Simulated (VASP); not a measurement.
# SnS₂: options of its dispersion term

SnS₂, P-3m1 (no. 164), 3 atoms in the cell. PBE with D2; PAW potentials Sn_d, S (PBE set). VASP 6.6.1.

Wanted: energy within 2 meV/atom; pressure within 0.1 GPa.

POSCAR:
```
SnS2
1.0
    3.6390000000      0.0000000000      0.0000000000
   -1.8195000000      3.1514664444      0.0000000000
    0.0000000000      0.0000000000      5.8680000000
Sn S
1 2
Direct
    0.0000000000      0.0000000000      0.0000000000
    0.6666666667      0.3333333333      0.7500000000
    0.3333333333      0.6666666667      0.2500000000
```

## Inputs of the D2 term

| Inputs of the D2 term | Energy less reference (meV/atom) | Pressure (GPa) | SCF iterations | Time (s) |
|---|---|---|---|---|
| default | 0.0 | 2.84 | 14 | 36 |
| VDW_RADIUS = 15 | 2.8 | 2.88 | 14 | 36 |
| VDW_RADIUS = 25 | 0.5 | 2.85 | 14 | 32 |
| VDW_RADIUS = 80 | -0.1 | 2.84 | 14 | 38 |
| VDW_S6 = 0.6 | 50.5 | 3.11 | 14 | 39 |
| VDW_D = 15.0 | -4.3 | 2.62 | 14 | 34 |
| VDW_D = 30.0 | -5.8 | 3.29 | 14 | 32 |
| VDW_C6 = 38.710 5.570, VDW_R0 = 1.804 1.683 | 0.0 | 2.84 | 14 | 38 |
| VDW_C6 = 46.452 6.684, VDW_R0 = 1.804 1.683 | -50.5 | 2.57 | 14 | 33 |
| VDW_C6 = 30.968 4.456, VDW_R0 = 1.804 1.683 | 50.5 | 3.11 | 14 | 34 |

Chosen: default; no other choice that stays within half of the tolerance saves 30 % of the time.

## The input

INCAR:
```
SYSTEM = SnS2
PREC = Accurate
ENCUT = 520
EDIFF = 1E-7
ISMEAR = 0
SIGMA = 0.02
LREAL = .FALSE.
LASPH = .TRUE.
ALGO = Normal
NELM = 100
ISIF = 2
LWAVE = .FALSE.
LCHARG = .FALSE.
IVDW = 1
```

KPOINTS:
```
k-points
0
Gamma
  6 6 4
```

Commands:
```
cat potpaw_PBE.64/Sn_d/POTCAR potpaw_PBE.64/S/POTCAR > POTCAR
mpirun -np 1 vasp_std > vasp.out
```

Limits: the k mesh, the cutoff and the smearing weren't tested, and some of these options change the model, not its accuracy.

The chosen input took VASP 6.6.1 36 s on 1 core (Intel Xeon Platinum 8488C (Sapphire Rapids)), a shared host.
